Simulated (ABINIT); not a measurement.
# BaBrF (P4/nmm) in ABINIT: band structure with TB-mBJ

Aim: the band structure of BaBrF with TB-mBJ.

Everything below comes from runs of ABINIT 10.8.3 (patched build). Logs are shortened: lines on timing, memory, paths and dates and some standing lists are left out, and cuts for length are marked. The log counts tension as positive stress, the text compression.

### Step 1. The crystal as given

The structure is tetragonal, space group P4/nmm (No. 129). Conventional cell: a = 4.508 Å, b = 4.508 Å, c = 7.441 Å, α = 90.00°, β = 90.00°, γ = 90.00°. Ba (site symmetry 4mm) is surrounded by 4 F at 2.67 Å. Br (site symmetry 4mm) is surrounded by 5 Ba at 3.40 to 3.41 Å and 4 F at 3.45 Å and 4 Br at 3.89 Å. Around F (site symmetry -4m2) lie 4 Ba at 2.67 Å.

### Step 2. Band structure, TB-mBJ

The input, run.abi:

```
# Datasets: ground state, then fixed potential
ndtset 2

# Pseudopotentials
pp_dirpath "./"
pseudos "Ba.LDA_PW-JTH.xml, Br.LDA_PW-JTH.xml, F.LDA_PW-JTH.xml"

# Structure
acell 3*1.0 Angstrom
rprim
     4.5080000000     0.0000000000     0.0000000000
     0.0000000000     4.5080000000     0.0000000000
     0.0000000000     0.0000000000     7.4410000000
ntypat 3
znucl 56 35 9
natom 6
typat 1 1 2 2 3 3
xred
     0.0000000000     0.5000000000     0.8089000000
     0.5000000000     0.0000000000     0.1911000000
     0.0000000000     0.5000000000     0.3503000000
     0.5000000000     0.0000000000     0.6497000000
     0.5000000000     0.5000000000     0.0000000000
     0.0000000000     0.0000000000     0.0000000000

# Plane-wave basis
ecut 761.918815 eV
pawecutdg 50.0

# Exchange and correlation
ixc -208012
usekden 1
pawxcdev 0

# Bands and occupations
occopt 3
tsmear 0.05 eV

# SCF cycle
nstep 100
diemix 0.3
optforces 0
optstress 0

# Output
iomode 3
prtwf 0
prteig 0
prtebands 0
enunit 1
prtden1 1
prtkden1 1

# Dataset 1
kptopt1 1
ngkpt1 3 3 2
nshiftk1 1
shiftk1 0.0 0.0 0.0
nband1 29
tolvrs1 1.0e-7

# Dataset 2: bands along G-X-M-G-Z-R-A-Z
iscf2 -2
getden2 1
getkden2 1
nband2 35
nbdbuf2 4
tolwfr2 1.0e-11
kptopt2 -7
ndivsm2 6
prteig2 1
kptbounds2
     0.0000000000     0.0000000000     0.0000000000
     0.0000000000     0.5000000000     0.0000000000
     0.5000000000     0.5000000000     0.0000000000
     0.0000000000     0.0000000000     0.0000000000
     0.0000000000     0.0000000000     0.5000000000
     0.0000000000     0.5000000000     0.5000000000
     0.5000000000     0.5000000000     0.5000000000
     0.0000000000     0.0000000000     0.5000000000
```

Potentials or basis: JTH PAW LDA v2.0.

The run is started by

```console
$ mpirun --bind-to none -np 4 abinit run.abi > log 2>&1
```

run.abo:

```text
.Version 10.8.3 of ABINIT
 DATASET    1 : space group P4/n m m (#129); Bravais tP (primitive tetrag.)
================================================================================
 Values of the parameters that define the memory need for DATASET  1.
     intxc =       0    ionmov =       0      iscf =       7    lmnmax =      18
     lnmax =       6     mgfft =      72  mpssoang =       3    mqgrid =    4476
     natom =       6  nloc_mem =       2    nspden =       1   nspinor =       1
    nsppol =       1      nsym =      16    n1xccc =       1    ntypat =       3
    occopt =       3   xclevel =       2
       mpw =        7256          nfft =      145800          nkpt =           6
Pmy_natom=         2
 PAW method is used; the additional fine FFT grid is defined by:
   mgfftf=        90    nfftf =    324000
================================================================================
================================================================================

 DATASET    2 : space group P4/n m m (#129); Bravais tP (primitive tetrag.)
================================================================================
 Values of the parameters that define the memory need for DATASET  2.
     intxc =       0    ionmov =       0      iscf =      -2    lmnmax =      18
     lnmax =       6     mgfft =      72  mpssoang =       3    mqgrid =    4476
     natom =       6  nloc_mem =       2    nspden =       1   nspinor =       1
    nsppol =       1      nsym =      16    n1xccc =       1    ntypat =       3
    occopt =       3   xclevel =       2
       mpw =        7260          nfft =      145800          nkpt =          75
Pmy_natom=         2
 PAW method is used; the additional fine FFT grid is defined by:
   mgfftf=        90    nfftf =    324000
================================================================================
================================================================================

--------------------------------------------------------------------------------
------------- Echo of variables that govern the present computation ------------
--------------------------------------------------------------------------------
 -outvars: echo values of preprocessed input variables --------
            acell      1.8897261259E+00  1.8897261259E+00  1.8897261259E+00 Bohr
              amu      1.37327000E+02  7.99040000E+01  1.89984032E+01
           diemix      3.00000000E-01
             ecut      2.80000000E+01 Hartree
           enunit           1
           getden1          0
           getden2          1
          getkden1          0
          getkden2          1
             iscf1          7
             iscf2         -2
                       outvar_i_n : Printing only first  50 k-points.
              ixc     -208012
           jdtset        1    2
                       outvar_i_n : Printing only first  50 k-points.
           kptopt1          1
           kptopt2         -7
         kptrlatt        3    0    0      0    3    0      0    0    2
          kptrlen1     2.55566561E+01
          kptrlen2     3.00000000E+01
            natom           6
            nband1         29
            nband2         35
           nbdbuf1          0
           nbdbuf2          4
           ndtset           2
           ndivsm1          0
           ndivsm2          6
            ngfft          45      45      72
          ngfftdg          60      60      90
             nkpt1          6
             nkpt2         75
            nstep         100
             nsym          16
           ntypat           3
           occopt           3
        optforces           0
        optstress           0
        pawecutdg      5.00000000E+01 Hartree
         pawxcdev           0
        prtebands           0
           prteig1          0
           prteig2          1
          prtkden           1
            prtwf           0
            rprim      4.5080000000E+00  0.0000000000E+00  0.0000000000E+00
                       0.0000000000E+00  4.5080000000E+00  0.0000000000E+00
[... 1196 lines left out ...]
  3.3529E-01  3.3532E-01  3.3676E-01  3.4324E-01  3.4533E-01

Result for kinetic energy density :

--------------------------------------------------------------------------------
 Total kinetic energy density [Ha/Bohr^3]
)     Maximum=    3.7126E+00  at reduced coord.    0.5000    0.5000    0.0000
)     Minimum=    6.7021E-04  at reduced coord.    0.0000    0.0000    0.5000
   Integrated=    4.7639E+01
--------------------------------------------------------------------------------

--- !ResultsGS
iteration_state: {dtset: 2, }
comment   : Summary of ground state results
lattice_vectors:
- [  8.5188854,   0.0000000,   0.0000000, ]
- [  0.0000000,   8.5188854,   0.0000000, ]
- [  0.0000000,   0.0000000,  14.0614521, ]
lattice_lengths: [   8.51889,    8.51889,   14.06145, ]
lattice_angles: [ 90.000,  90.000,  90.000, ] # degrees, (23, 13, 12)
lattice_volume:   1.0204594E+03
convergence: {deltae:  0.000E+00, res2:  0.000E+00, residm:  9.985E-12, diffor:  0.000E+00, }
etotal    :  -1.02150022E+02
entropy   :   0.00000000E+00
fermie    :   1.16329417E-01
cartesian_stress_tensor: null
pressure_GPa: null
xred      :
- [  0.0000E+00,   5.0000E-01,   8.0890E-01, Ba]
- [  5.0000E-01,   0.0000E+00,   1.9110E-01, Ba]
- [  0.0000E+00,   5.0000E-01,   3.5030E-01, Br]
- [  5.0000E-01,   0.0000E+00,   6.4970E-01, Br]
- [  5.0000E-01,   5.0000E-01,   0.0000E+00,  F]
- [  0.0000E+00,   0.0000E+00,   0.0000E+00,  F]
cartesian_forces: null
force_length_stats: {min: null, max: null, mean: null, }
...

 Integrated electronic density in atomic spheres:
 ------------------------------------------------
 Atom  Sphere_radius  Integrated_density
    1        2.31519          6.55866725
    2        2.31519          6.55866725
    3        2.20919          5.10398084
    4        2.20919          5.10398084
    5        1.40289          5.77912228
    6        1.40289          5.77912228

================================================================================

 ----iterations are completed or convergence reached----

 Mean square residual over all n,k,spin=   45.426E-13; max=  99.845E-13
 reduced coordinates (array xred) for    6 atoms
       0.000000000000      0.500000000000      0.808900000000
       0.500000000000      0.000000000000      0.191100000000
       0.000000000000      0.500000000000      0.350300000000
       0.500000000000      0.000000000000      0.649700000000
       0.500000000000      0.500000000000      0.000000000000
       0.000000000000      0.000000000000      0.000000000000

 cartesian coordinates (angstrom) at end:
    1      0.00000000000000     2.25400000000000     6.01902490000000
    2      2.25400000000000     0.00000000000000     1.42197510000000
    3      0.00000000000000     2.25400000000000     2.60658230000000
    4      2.25400000000000     0.00000000000000     4.83441770000000
    5      2.25400000000000     2.25400000000000     0.00000000000000
    6      0.00000000000000     0.00000000000000     0.00000000000000
 length scales=  1.889726125908  1.889726125908  1.889726125908 bohr
              =  1.000000000000  1.000000000000  1.000000000000 angstroms
 Eigenvalues (   eV  ) for nkpt=  75  k points:
 kpt#   1, nband= 35, wtk=  1.00000, kpt=  0.0000  0.0000  0.0000 (reduced coord)
 -25.08258  -24.86855  -22.42700  -22.32951  -12.57369  -12.23402  -10.21656  -10.21656
 -10.01734  -10.00144  -10.00144   -9.89056   -2.63758   -2.60397   -2.56500   -2.56500
  -2.17020   -2.17020   -0.94498   -0.62211   -0.62211    0.04821    0.06600    0.06600
   6.32963    7.24442    7.31016    7.53845    7.72703    8.07894    8.23638    9.14172
   9.14174    9.32350    9.32486
 kpt#   2, nband= 35, wtk=  1.00000, kpt=  0.0000  0.0500  0.0000 (reduced coord)
 -25.08013  -24.86853  -22.42824  -22.33173  -12.57322  -12.23903  -10.21434  -10.20986
 -10.01918  -10.00179   -9.99933   -9.89428   -2.63541   -2.60247   -2.56305   -2.56252
  -2.17441   -2.16705   -0.93675   -0.62930   -0.62395    0.04402    0.04668    0.05527
   6.36714    7.24638    7.33579    7.58396    7.74616    8.04968    8.21021    8.98870
   9.18276    9.29414    9.29767
 kpt#   3, nband= 35, wtk=  1.00000, kpt=  0.0000  0.1000  0.0000 (reduced coord)
 -25.07291  -24.86859  -22.43176  -22.33820  -12.57171  -12.25342  -10.20779  -10.19143
 -10.02371  -10.00287   -9.99404   -9.90425   -2.62933   -2.59739   -2.55716   -2.55529
  -2.18657   -2.15835   -0.91362   -0.64963   -0.62887   -0.01749    0.02406    0.04175
   6.47808    7.25183    7.41116    7.70886    7.79705    7.97881    8.14650    8.71021
[... 419 lines left out ...]
   6.91315    7.19548    7.48298    7.89088    7.94413    8.13967    8.94906    9.05752
   9.05926    9.39367    9.52829
 kpt#  74, nband= 35, wtk=  1.00000, kpt=  0.0357  0.0357  0.5000 (reduced coord)
 -25.07777  -24.87107  -22.42827  -22.33153  -12.60490  -12.22233  -10.20453  -10.20158
 -10.01621  -10.01410   -9.99175   -9.86814   -2.67994   -2.60387   -2.55604   -2.55274
  -2.20315   -2.19623   -0.82473   -0.59371   -0.55434   -0.25790    0.00219    0.01421
   6.81709    7.10671    7.47831    7.85569    7.96731    8.16558    9.03397    9.10683
   9.21475    9.30244    9.39605
 kpt#  75, nband= 35, wtk=  1.00000, kpt=  0.0000  0.0000  0.5000 (reduced coord)
 -25.08026  -24.87112  -22.42699  -22.32929  -12.60492  -12.21776  -10.20730  -10.20730
 -10.01143  -10.01143  -10.00006   -9.86406   -2.68664   -2.60530   -2.55586   -2.55586
  -2.20018   -2.20018   -0.81978   -0.54657   -0.54657   -0.30064    0.01760    0.01760
   6.78467    7.07676    7.47671    7.84280    7.97976    8.17586    9.12369    9.12466
   9.16364    9.34014    9.39682

== END DATASET(S) ==============================================================
================================================================================

 -outvars: echo values of variables after computation  --------
            acell      1.8897261259E+00  1.8897261259E+00  1.8897261259E+00 Bohr
           etotal1    -1.0215002170E+02
            fcart1     9.9999999999E+99  9.9999999999E+99  9.9999999999E+99
                       9.9999999999E+99  9.9999999999E+99  9.9999999999E+99
                       9.9999999999E+99  9.9999999999E+99  9.9999999999E+99
                       9.9999999999E+99  9.9999999999E+99  9.9999999999E+99
                       9.9999999999E+99  9.9999999999E+99  9.9999999999E+99
                       9.9999999999E+99  9.9999999999E+99  9.9999999999E+99
            rprim      4.5080000000E+00  0.0000000000E+00  0.0000000000E+00
                       0.0000000000E+00  4.5080000000E+00  0.0000000000E+00
                       0.0000000000E+00  0.0000000000E+00  7.4410000000E+00
           strten1     9.9999999999E+99  9.9999999999E+99  9.9999999999E+99
                       9.9999999999E+99  9.9999999999E+99  9.9999999999E+99
           xangst      0.0000000000E+00  2.2540000000E+00  6.0190249000E+00
                       2.2540000000E+00  0.0000000000E+00  1.4219751000E+00
                       0.0000000000E+00  2.2540000000E+00  2.6065823000E+00
                       2.2540000000E+00  0.0000000000E+00  4.8344177000E+00
                       2.2540000000E+00  2.2540000000E+00  0.0000000000E+00
                       0.0000000000E+00  0.0000000000E+00  0.0000000000E+00
             xred      0.0000000000E+00  5.0000000000E-01  8.0890000000E-01
                       5.0000000000E-01  0.0000000000E+00  1.9110000000E-01
                       0.0000000000E+00  5.0000000000E-01  3.5030000000E-01
                       5.0000000000E-01  0.0000000000E+00  6.4970000000E-01
                       5.0000000000E-01  5.0000000000E-01  0.0000000000E+00
                       0.0000000000E+00  0.0000000000E+00  0.0000000000E+00
 Calculation completed.
```

It took 7.6 min on 4 MPI ranks of Arm Neoverse V2, shared host; peak memory 1.1 GiB.

Results:

```yaml
Band_gap_on_the_k_mesh: 6.26 eV, direct
Band_gap_along_the_path: 6.26 eV, direct
Valence_electrons_inside_the_program's_atomic_spheres: Ba 6.56; Br 5.10; F 5.78
```

Levels at the corners of the path, in eV from the valence-band top:
```tsv
point	band 20	band 21	band 22	band 23	band 24	band 25	band 26	band 27	band 28	band 29
Γ	-0.69	-0.69	-0.02	0.00	0.00	6.26	7.18	7.24	7.47	7.66
X	-0.97	-0.58	-0.58	-0.24	-0.24	7.12	7.12	7.47	7.47	7.91
M	-1.20	-0.54	-0.54	-0.23	-0.23	7.40	7.40	7.91	7.91	8.73
Γ	-0.69	-0.69	-0.02	0.00	0.00	6.26	7.18	7.24	7.47	7.66
Z	-0.61	-0.61	-0.37	-0.05	-0.05	6.72	7.01	7.41	7.78	7.91
R	-1.07	-0.56	-0.56	-0.22	-0.22	7.35	7.35	8.06	8.06	8.13
A	-1.21	-0.51	-0.51	-0.23	-0.23	7.93	7.93	8.09	8.09	8.75
Z	-0.61	-0.61	-0.37	-0.05	-0.05	6.72	7.01	7.41	7.78	7.91
```

Caveat: the k mesh is coarse (spacing up to 0.46 Å⁻¹), so the values aren't converged; this set's barium file shifts pressures by 1.5 GPa and gaps by 0.1 eV against other sets; the constant c of TB-mBJ comes from the pseudo density here, which moves gaps by up to 0.3 eV between sets of potentials; the PAW data sets were made with another functional, which shifts forces and pressure a little; spin-orbit coupling is left out, which moves the levels of the heavy elements.
